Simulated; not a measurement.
KYS2: input and output

Input file of the program:

```yaml
crystal:
  lattice:
    - [3.99471, 0.0, 0.0]
    - [-1.997355, 3.459523, 0.0]
    - [0.0, -2.306345, 7.245895]
  atoms:
    - { symbol: "Y", position: [0.5, 0.0, 0.5] }
    - { symbol: K, position: [0.0, 0.0, 0.0] }
    - { symbol: S, position: [0.23444, 0.46888, 0.70332] }
    - { symbol: S, position: [0.76556, 0.53112, 0.29668] }
  symmetry: { tolerance: 0.0003 }
kpoints:
  mp_grid: { grid: [3, 3, 3], shift: [0, 0, 0] }
magnetization:
  spin_polarized: false
scf:
  occupations: { method: fermi_dirac }
hamiltonian:
  pseudopotentials: { kind: paw }
  xc: hse06
basis:
  ecutwfc: 420
  fft_grid_basis: typed
output:
  forces: true
  stress: true
  eigenvalues: true
  bader: true
  populations: true
  elf: true
  write_potential: true
  volumetric_format: npy
  dos:
    e_range: [-12, 8]
    de: 0.05
    projected: { site_lists: { K: [K], S: [S], "Y": ["Y"] } }
```

Parts of the output:

```
SCF iter   1: F=—  Δρ=8.50e-4  dr2=4.71e-4
SCF iter   2: F=-7198.1445 eV  Δρ=3.37e-4  dr2=6.17e-5  defer=1
SCF iter   1: F=—  Δρ=3.91e-3  dr2=2.99e-2
SCF iter   2: F=—  Δρ=1.86e-3  dr2=6.15e-3
SCF iter   3: F=—  Δρ=1.20e-3  dr2=1.52e-3
SCF iter   4: F=—  Δρ=4.76e-4  dr2=2.10e-4
SCF iter   5: F=—  Δρ=6.59e-5  dr2=6.42e-5
SCF iter   6: F=—  Δρ=1.86e-4  dr2=1.26e-4
SCF iter   7: F=-7203.0843 eV  Δρ=2.10e-5  dr2=1.68e-6
hybrid outer 1: dexx = +9.717e-3 eV, tail = 1.31e-5 eV
SCF iter   1: F=—  Δρ=4.80e-5  dr2=3.26e-6
SCF iter   2: F=—  Δρ=1.85e-5  dr2=1.69e-7
SCF iter   3: F=—  Δρ=3.71e-6  dr2=1.84e-8  defer=1
SCF iter   4: F=—  Δρ=5.62e-7  dr2=1.56e-9  defer=1
SCF iter   5: F=-7203.0844 eV  Δρ=5.32e-7  dr2=3.28e-10  defer=1
hybrid outer 2: dexx = +5.325e-7 eV, tail = 6.63e-9 eV, Δε = 2.59e-3 eV (about 5.75e-5 eV left of the loop's levels), ΔF = 1.03e-2 eV/Å (tail 1.04e-3)
SCF iter   1: F=—  Δρ=1.45e-6  dr2=1.01e-9
SCF iter   2: F=-7203.0844 eV  Δρ=3.56e-7  dr2=3.64e-10
hybrid outer 3: dexx = +1.684e-10 eV, tail = 7.53e-10 eV, Δε = 5.80e-5 eV (about 1.76e-5 eV left of the loop's levels), ΔF = 6.93e-6 eV/Å (tail 3.59e-4)
Free energy (F): -7203.0844 eV
Frozen-core exchange: fock
Harris-Foulkes:  -7203.0844 eV  (|F-HF|=1.42e-10)
Internal energy: -7203.0844 eV  (E = F + TS)
E sigma→0 (E₀):  -7203.0844 eV
Entropy (-TS):    0.0000 eV (-0.000 meV/atom)
Fermi energy:    6.9725 eV
--- Forces (eV/Å), atoms counted from 1 ---
  atom   1  Y      0.0000     0.0000     0.0000
  atom   2  K      0.0000     0.0000     0.0000
  atom   3  S      0.0000     0.0000     0.0535
  atom   4  S      0.0000     0.0000    -0.0535
--- Stress (GPa, compression-positive) ---
        2.1943       0.0000       0.0000
        0.0000       2.1943       0.0000
        0.0000       0.0000       1.6092
  P = ⅓ Tr σ = 1.9993 GPa (19.993 kbar)
--- Löwdin populations: 4 sites ---
  site symbol       q [e]
     0      Y     10.1798
     1      K      8.2612
     2      S      6.7159
     3      S      6.7159
  spilling = 0.0040 (of n_electrons = 32.0000)
--- Bader charges: 4 sites ---
  site symbol  charge [e]  shift [e]
     0      Y      2.0520     0.0001
     1      K      0.8022     0.0000
     2      S     -1.4271     0.0000
     3      S     -1.4271     0.0000
```

Origin: a database entry at a rescaled volume. Caveats: the exchange threshold is loose for a stress; the SCF threshold is loose for a stress; hybrid functional on a coarse k mesh.

Time and hardware: the run behind this (4 atoms in its input) took 22 s on 2 threads (processor not recorded). The program was a development build.
